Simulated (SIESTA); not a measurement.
## NbW under changes of volume

One of the cells (17.249 Å³/atom); the others are scaled copies at fixed shape and fractional positions:

```
W Nb
1.0
     1.62814   -2.28868    0.00000
     1.62814    2.28868    0.00000
     0.00000    0.00000    4.62895
W Nb
1 1
Cartesian
  1.6281 0.0000 2.3145
  0.0000 0.0000 0.0000
```

The cell comes from a database or a generator and needn't be the stable form of this composition.

- Program: SIESTA 5.4.2
- Functional: PBE
- Potentials or basis: PseudoDojo 0.4 standard (PBE files)
- Basis: DZP (energy shift 0.003 Ry; two zetas on semicore shells)
- Grid cutoff: 800 Ry
- Energy shift: 0.003 Ry
- k mesh: 10 × 10 × 6
- Occupations: fermi-dirac, width 0.05 eV
- Spin: no spin polarisation

| volume (Å³/atom) | energy over the lowest point (meV/atom) | pressure (GPa) |
| --- | --- | --- |
| 15.896 | ? | ? |
| 16.234 | 37.32 | 14.4 |
| 16.572 | 13.40 | 8.5 |
| 17.249 | 0.00 | -1.6 |
| 17.587 | 8.30 | -6.0 |
| 17.925 | 25.27 | -9.9 |

What does the run at 15.896 Å³/atom give?

Energy over the lowest point 74.42 meV/atom; pressure 20.9 GPa.

Worked out: A Birch-Murnaghan fit of order 3 (a polynomial in V^(-2/3)) to the other rows has its minimum at 17.12 Å³/atom with B0 = V·E''(V) = 240 GPa and B' = 4.3 at fixed shape and positions, which overstates the stiffness. It gives 74.43 meV/atom at 15.896 Å³/atom, against the run's 74.42, and -dE/dV = 20.9 GPa, against 20.9.

Energies are extrapolated to zero smearing.

Caveats: short orbitals over semicore shells can move pressures by several GPa; the basis of atomic orbitals isn't converged, which shifts pressures, moduli and gaps.

Cost: 6 timed runs behind this (PBE single point; inputs of 2 atoms) needed 87 s to 1.7 min of wall time each (median 93 s), on one thread of Intel Xeon Platinum 8488C (Sapphire Rapids). Launch command of the longest: `siesta < NbW.fdf > NbW.out 2>&1`. The hosts were shared, so the times are rough.
